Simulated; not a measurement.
# PdS₂ — quadrupolar parameters

The cell is a COD entry.

```cif
data_PdS2
_symmetry_space_group_name_H-M 'Pbca'
_symmetry_Int_Tables_number 61
_cell_length_a 5.4600
_cell_length_b 5.5410
_cell_length_c 7.5310
_cell_angle_alpha 90.000
_cell_angle_beta 90.000
_cell_angle_gamma 90.000
loop_
_atom_site_label
_atom_site_type_symbol
_atom_site_symmetry_multiplicity
_atom_site_Wyckoff_symbol
_atom_site_fract_x
_atom_site_fract_y
_atom_site_fract_z
Pd Pd 4 a 0.0000 0.0000 0.0000
S S 8 c 0.1070 0.1120 0.4250
```

One atom of each set is listed.

Method: Kohn–Sham DFT, PBE, plane waves and PAW, scalar-relativistic, 420 eV cutoff, Γ-centred 6×6×5 k-points, Fermi–Dirac smearing 0.05 eV.

Conventions: |V_zz| ≥ |V_yy| ≥ |V_xx|, η = (V_xx − V_yy)/V_zz, C_Q = eQV_zz/h.

¹⁰⁵Pd: I = 5/2, Q = 660.0 mb; S-33: I = 3/2, Q = -69.40 mb. Q values from Pyykkö, Mol. Phys. 116, 1328 (2018).

Problem. What field gradients does the calculation give at each kind of site?

Solution. 

```
site  atoms                                         first shell  V_zz (10²¹ V/m²)     η  C_Q (MHz)
  Pd      4                   4 S at 2.30 Å; also 2 S at 3.31 Å             -7.10  0.13       -113
   S      8  1 S at 2.04 Å, 2 Pd at 2.30 Å; also 1 Pd at 3.31 Å             17.44  0.62      -29.3
```

The structure holds S–S bonds (2.04 Å). At S V_zz points along its shortest bond, to S (within 7°).

The calculated pressure of 7 GPa (PBE) comes partly from the unrelaxed atoms: it is 3.3 GPa once they are relaxed in the same cell. The largest force is 0.8 eV/Å, so the atoms aren't at the calculated equilibrium and relaxing them would move these values. The run finds no gap above 0.1 eV (a metal, or nearly one), so the gradients can move by 10 % or more with the k-mesh. Without spin–orbit coupling (the program notes it for Pd) the gradients can shift by some per cent, and by up to a factor of two, as the program warns. With these PAW files V_zz is typically within 2 to 3 % of all-electron values, but misses above 10 % occur on Pd. Semilocal functionals make gaps too small and can close them, so the real compound need not be a metal.

The run took 59 s of wall time (59 s of CPU time) and 0.79 GiB at its peak, on 1 thread of Arm Neoverse V2 (aarch64; 32 cores open to the job, memory cap 2.5 GiB, no GPU), a shared host with a load of 0.7 a core.
